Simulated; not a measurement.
Wires are cut from relaxed bulk AlRh (Pm-3m, 13.51 Å³/atom, gap on the mesh 0.00 eV); atoms and period are relaxed, and energies count from that bulk.

Theory: DFT PBE, scalar-relativistic, plane waves, PAW.

Cutoff 420 eV, Gaussian smearing of 0.05 eV, energies at zero smearing, symmetry of each start kept, no spin polarisation.

```tsv
start	atoms	k mesh	excess energy (eV per host atom)	line energy (eV/Å)	period (Å)	gap on the mesh (eV)
[001] wire, 8 host atoms a period	8	1×1×11	1.148	3.166	2.900	0
[001] wire, 16 host atoms a period	16	1×1×11	0.837	4.557	2.939	0
```

Each run keeps its start's symmetry and one magnetic start, so lower states can exist.

Cost: 2 runs of about 3.5 core-minutes in all, on AMD EPYC 9R45 (Zen 5) (shared hosts).